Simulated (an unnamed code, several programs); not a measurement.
A 4-atom cell of LaN (P6_3mc) from a materials database, relaxed with r2SCAN in the unnamed code (plane waves, PAW): space group P6_3mc (No. 186), hexagonal; a = 4.155 Å, c = 5.867 Å in the conventional setting, 21.93 Å³ an atom. Around La lie 4 N at 2.44–2.46 Å; around N lie 4 La at 2.44–2.46 Å. The cell was then scaled with its shape and fractional coordinates held, which makes it stiffer than a relaxed compression. No spin polarisation and no zero-point or thermal motion.

```tsv
V (Å³/atom)	E (meV/atom)
20.613	26.74
21.929	0.00
22.587	5.93
23.245	22.41
```

Task: Pass a cubic E = c₀ + c₁u + c₂u² + c₃u³, with u = V − 22.094 Å³, through these points.

Result: c₀ = 0.40, c₁ = +4.715, c₂ = 13.687, c₃ = -1.0165 (meV and Å³).

Task: Where is the minimum, and what bulk modulus follows?

Result: dE/du = 0 at u = -0.169, so V₀ = 21.92 Å³. B = V₀ d²E/dV² = 21.92 × (2c₂ + 6c₃u) = 21.92 × 28.405 = 623 meV/Å³, and 1 meV/Å³ is 0.16022 GPa: 100 GPa. A third-order Birch-Murnaghan fit to all five points gives 21.92 Å³ and 99 GPa.

Task: Predict the energy and the pressure at the withheld volume, 21.271 Å³.

Result: With u = -0.823: E ≈ 6.36 meV and P = −dE/dV ≈ +3.19 GPa. The run gives 6.30 meV and, from its stress, +3.17 GPa.

Time and hardware: 5 of the runs behind this (r2SCAN single point; inputs of 4 atoms) needed 5.8 to 6.4 s of wall time each (median 6.1 s), on 2 threads of Arm Neoverse V1. Launch command: `dft run input.yaml --threads 2 --pin off --max-ram 2764MiB --backend cpu --events-out ev --progress --plain --runs-dir out`. The hosts were shared with other jobs. The unnamed code was a development build.
